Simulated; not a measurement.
The cell is COD entry 1525112, as deposited and not checked against the literature; nothing was relaxed.

Input and log of a run on Cu3Pd: DFT, PBE, all-electron PAW with datasets made for the crystal, scalar-relativistic.

Command: `dft run input.yaml --threads 1 --pin off --max-ram 4096MiB --backend cpu --events-out ev --progress --plain --runs-dir out` The run took 58 s on 1 thread of Arm Neoverse V2, with other jobs on the host, peak memory 1.1 GiB.

```yaml
crystal:
  lattice:
    - [3.697, 0.0, 0.0]
    - [0.0, 3.697, 0.0]
    - [0.0, 0.0, 3.659]
  atoms:
    - { symbol: Cu, position: [0.0, 0.5, 0.5] }
    - { symbol: Cu, position: [0.5, 0.0, 0.5] }
    - { symbol: Cu, position: [0.5, 0.5, 0.0] }
    - { symbol: Pd, position: [0.0, 0.0, 0.0] }
kpoints:
  mp_grid: { grid: [11, 11, 11] }
  band_path:
    path:
      - [0.0, 0.0, 0.0]
      - [0.0, 0.5, 0.0]
      - [0.5, 0.5, 0.0]
      - [0.0, 0.0, 0.0]
      - [0.0, 0.0, 0.5]
      - [0.0, 0.5, 0.5]
      - [0.5, 0.5, 0.5]
      - [0.0, 0.0, 0.5]
      - [0.0, 0.5, 0.0]
    npoints: 8
scf:
  occupations: { method: fermi_dirac, width: 0.05 }
hamiltonian:
  xc: pbe
  pseudopotentials: { kind: all_electron, datasets: crystal }
output:
  forces: true
  stress: true
  eigenvalues: true
  efg: { contact_densities: true }
```

Output:

```
hamiltonian.pseudopotentials.datasets: crystal makes datasets for this crystal and solves the spheres of its atoms anew in each pass: cutoff 300.0 eV, the density's 1200.0 eV; for an error of 0.50 meV an atom under PBE, 2.0 meV for the cell; an energy difference from a run of another recipe may be off by several times the error for the cell, under r2SCAN by more, where some 0.1 meV an atom stays at smaller errors; Cu in spheres of 1.275 Å, 11 of its electrons in bands, 8 on its site; Pd in spheres of 1.318 Å, 10 of its electrons in bands, 8 on its site; only band paths and densities of states list, in semicore columns, the levels of the semicore shells that are solved separately: 3s of Cu, 3p of Cu, 4s of Pd, 4p of Pd
Pd: output.efg is read without spin–orbit coupling, which moves field gradients at and beside such atoms by some per cent and up to a factor of two; PAW files take it under magnetization.noncollinear and magnetization.spin_orbit
Engine: dft
Pseudopotentials: kind: all_electron
Pseudopotential: Cu, paw, valence charge 19, recommended cutoff 300 eV (normal), Koelling and Harmon's equation, gaussian nucleus
Pseudopotential: Pd, paw, valence charge 18, recommended cutoff 300 eV (normal), Koelling and Harmon's equation, gaussian nucleus
Functional definition: PBE
  parameter kappa = 0.804
  parameter beta = 0.06672455060314922
  exchange = pbe_x(kappa = kappa, mu = beta*pi^2/3)
  correlation = pbe_c(beta = beta)
Crystal: 4 atoms, lattice volume = 50.011 Å³
Basis set: ecut = 300 eV, 611 PW (Γ), exchange–correlation on 48×48×48 points (8 copies of the dense FFT grid, shifted against one another)
Bands: 26, of which v1, the nominal top of the filled ones, is band 22 counted from 1 (21 counted from 0)
Symmetry: 16 space group operations
Space group: P4/mmm (ITA 123), of the structure as read, at distance tolerance 3.7e-5 Å
k-points: 126 of 1331
Non-local potential: Cu, projectors of the file, l = 0: 1, l = 1: 1, l = 2: 2
Non-local potential: Pd, projectors of the file, l = 0: 1, l = 1: 1, l = 2: 2
PAW form: soft (Blöchl's): semilocal exchange-correlation on the pseudo side does not see the compensation charge
PAW one-centre angular grid: Cu, 590 points (default); XC on its mesh's 1901 points in the sphere
PAW one-centre angular grid: Pd, 590 points (default); XC on its mesh's 1861 points in the sphere
Initial density: superposition of atomic densities (neutral atoms: chi_scale 0, normalization atom)
Initial wavefunctions: pseudopotential atomic-orbital guess
Functional: x = pbe(κ = 0.804, μ = 0.2195149727645171), c = pbe(β = 0.06672455060314922)
iter 1 solved again at ethr=3.16e-2 eV; its pass at ethr=1.00e-1 eV (dr2=1.36e1 eV) is discarded
SCF iter   1: F=—  HF=-272412.962553 eV  |F-HF|=—  |Δ(HF+E_count)|=         —  Δρ=1.75e-1  dr2=1.36e1  ethr=3.16e-2  ⟨swp⟩=2.0  Hψ=16490  notcnv=0
preconditioner: auto → Kerker (q_TF=auto, 2.660 Å⁻¹)  [metal: Δε(μ)=0.029 eV  Ē_g=6.636 eV  σ=0.050 eV  W_gap=0.14  n_scr=18 (ndim 8)  ℏωp=34.4 eV  f_vac=0.000  D(μ)=2.04/eV (n_scr^D=18)]
SCF iter   2: F=—  HF=-272413.146868 eV  |F-HF|=—  |Δ(HF+E_count)|=   1.84e-1  Δρ=1.02e-1  dr2=6.00e0  ethr=3.16e-2  ⟨swp⟩=3.1  Hψ=9306  notcnv=0
SCF iter   3: F=—  HF=-272410.260062 eV  |F-HF|=—  |Δ(HF+E_count)|=    2.89e0  Δρ=5.13e-2  dr2=1.27e0  ethr=1.39e-2  ⟨swp⟩=3.0  Hψ=8694  notcnv=0
SCF iter   4: F=—  HF=-272409.930802 eV  |F-HF|=—  |Δ(HF+E_count)|=   3.29e-1  Δρ=1.97e-2  dr2=2.14e-1  ethr=2.95e-3  ⟨swp⟩=2.0  Hψ=6554  notcnv=0  defer=1
SCF iter   5: F=—  HF=-272409.913756 eV  |F-HF|=—  |Δ(HF+E_count)|=   1.70e-2  Δρ=8.86e-3  dr2=2.27e-2  ethr=4.97e-4  ⟨swp⟩=3.1  Hψ=8071  notcnv=1  defer=3
SCF iter   6: F=—  HF=-272409.932622 eV  |F-HF|=—  |Δ(HF+E_count)|=   1.89e-2  Δρ=6.03e-3  dr2=1.51e-2  ethr=5.27e-5  ⟨swp⟩=3.1  Hψ=7018  notcnv=0  defer=1
SCF iter   7: F=—  HF=-272409.932278 eV  |F-HF|=—  |Δ(HF+E_count)|=   3.44e-4  Δρ=3.76e-3  dr2=6.54e-3  ethr=3.52e-5  ⟨swp⟩=3.0  Hψ=7240  notcnv=0  defer=1
iter 8 solved again at ethr=9.80e-7 eV; its pass at ethr=1.52e-5 eV (dr2=4.22e-4 eV) is discarded
SCF iter   8: F=—  HF=-272409.934015 eV  |F-HF|=—  |Δ(HF+E_count)|=   1.74e-3  Δρ=9.37e-4  dr2=4.05e-4  ethr=9.80e-7  ⟨swp⟩=2.2  Hψ=13033  notcnv=0  defer=1
SCF iter   9: F=—  HF=-272409.933948 eV  |F-HF|=—  |Δ(HF+E_count)|=   6.65e-5  Δρ=3.13e-4  dr2=5.18e-5  ethr=9.43e-7  ⟨swp⟩=2.1  Hψ=6029  notcnv=0
SCF iter  10: F=—  HF=-272409.933947 eV  |F-HF|=—  |Δ(HF+E_count)|=   1.54e-6  Δρ=2.50e-4  dr2=4.90e-5  ethr=1.20e-7  ⟨swp⟩=3.0  Hψ=7561  notcnv=0
SCF iter  11: F=—  HF=-272409.933943 eV  |F-HF|=—  |Δ(HF+E_count)|=   4.06e-6  Δρ=9.92e-5  dr2=5.47e-6  ethr=1.14e-7  ⟨swp⟩=2.3  Hψ=6055  notcnv=0
SCF iter  12: F=—  HF=-272409.933942 eV  |F-HF|=—  |Δ(HF+E_count)|=   1.17e-6  Δρ=5.03e-5  dr2=1.49e-6  ethr=1.27e-8  ⟨swp⟩=3.0  Hψ=8277  notcnv=0
SCF iter  13: F=-272409.933941 eV  HF=-272409.933941 eV  |F-HF|=1.15e-7  |Δ(HF+E_count)|=   2.04e-7  Δρ=1.09e-5  dr2=6.64e-8  ethr=3.46e-9  ⟨swp⟩=2.0  Hψ=6022  notcnv=0
SCF 1 converged in 13 iterations: F = -272409.933942 eV  dr2 = 6.64e-8
  Residual-converged pass: ⟨swp⟩=3.7  Hψ=8918  notcnv=0  max |occ|·‖R‖ = 6.7e-6 eV (tolerance 6.7e-6 eV)  dr2=5.94e-8  dr2_onsite=7.97e-8  max |Δocc| = 1.6e-9
  greatest PAW one-centre occupation: 0.943 electrons in one spin orbital (limit 2), on the Cu atom at site 1 (counted from 0), in its partial waves of l = 2
NSCF: frozen V_eff on 65 k-points
SCF converged after 13 iterations
Free energy (F): -272409.933942 eV
Harris-Foulkes:  -272409.933942 eV  (|F-HF|=1.15e-7)
Internal energy: -272409.921300 eV  (E = F + TS)
E sigma→0 (E₀):  -272409.927621 eV
Entropy (-TS):   -0.012642 eV (-3.161 meV/atom)
Past the cutoff: the bands carry plane waves up to 1.75 times it, of which those up to 1.5 times it add -0.000441 eV an atom, each by itself; the spheres take 0.000259 eV an atom off the energy for waves past 1.75 times it
By the cutoff:   a pressure is off by up to 0.009 GPa (1.2 times the spheres' own share and the shells' term, over an atom's volume, and 0.004 GPa: a bound that held against runs at twice the plane waves)
Past the cutoffs: a stress includes 0.0024 GPa for waves and charges beyond them, in addition to the slope of what the spheres take
In the spheres:  the bands' charges fall short by 2.7e-7 e at most (sound up to 1e-3), those of shells solved beside the bands by 5.4e-7 e (sound up to 5e-4)
Fermi energy:    17.986488 eV
--- Per-component energies (eV) ---
  The terms above E_closure are by the made datasets' own strengths, without shells solved beside the bands.
--- Forces (eV/Å), atoms counted from 1 ---
  atom   1  Cu    -0.00000000     0.00000000     0.00000000
  atom   2  Cu     0.00000000     0.00000000     0.00000000
  atom   3  Cu    -0.00000000     0.00000000     0.00000000
  atom   4  Pd     0.00000000     0.00000000     0.00000000
  max |Σ_I F_I| component: 2.15e-28 eV/Å
--- Stress (GPa, compression-positive) ---
        4.468975       0.000000       0.000000
        0.000000       4.468975       0.000000
        0.000000       0.000000       5.074543
  P = ⅓ Tr σ = 4.6708 GPa (46.708 kbar)
  It holds what live shells' own plane waves past their cutoff add
--- PAW observables at the nuclei: V_zz in 10²¹ V/m², potentials from the cell's mean, atoms counted from 1 ---
  atom   1  Cu V_zz =    +2.585225   η = 0.0208   by run symmetry: allowed
            electrostatic potential = -3763.488959 V   contact ρ = 147632.261598 e/Å³
  atom   2  Cu V_zz =    +2.585225   η = 0.0208   by run symmetry: allowed
            electrostatic potential = -3763.488959 V   contact ρ = 147632.261598 e/Å³
  atom   3  Cu V_zz =    +2.526168   η = 0.0000   by run symmetry: allowed
            electrostatic potential = -3763.472970 V   contact ρ = 147632.118535 e/Å³
  atom   4  Pd V_zz =    -0.030238   η = 0.0000   by run symmetry: allowed
            electrostatic potential = -7252.216188 V   contact ρ = 865669.404230 e/Å³
--- Band table (eV; the first three rows and the last of 126) ---
  k-point 0: bands = ["9.3270", "12.8299", "12.8351", "13.5782", "13.5837", "13.5837", "13.7008", "15.3022", "15.3022", "15.3582", "16.1921", "16.2396", "16.6972", "16.8136", "16.8313", "16.8313", "17.1580", "17.1672", "17.5589", "17.6066", "17.6066", "19.9932", "19.9932", "20.2071", "26.2272"]
  k-point 1: bands = ["9.4292", "12.8788", "12.8793", "13.6083", "13.6175", "13.6175", "13.7311", "15.3235", "15.3283", "15.3283", "16.2029", "16.2112", "16.6713", "16.7215", "16.7215", "16.8136", "17.1146", "17.1260", "17.4146", "17.4146", "17.5567", "19.6752", "20.3286", "20.3286", "26.2304"]
  k-point 2: bands = ["9.7321", "12.9818", "13.0191", "13.6961", "13.7188", "13.7188", "13.8217", "15.2236", "15.4061", "15.4061", "16.1297", "16.2331", "16.3850", "16.3850", "16.5900", "16.8138", "16.9534", "17.0421", "17.0784", "17.0784", "17.5511", "18.5547", "21.1123", "21.1123", "26.1828"]
  k-point 125: bands = ["12.6943", "12.7363", "12.7400", "13.7418", "15.0563", "15.1266", "15.2348", "15.2719", "15.3071", "15.3329", "15.3714", "15.3939", "16.5337", "16.5433", "16.5433", "16.7023", "17.0252", "17.0498", "17.1265", "17.1391", "17.3740", "17.8702", "18.1632", "18.1708", "22.9577"]
```

Spin polarisation is left out, and whether a magnetic state lies lower isn't shown here.
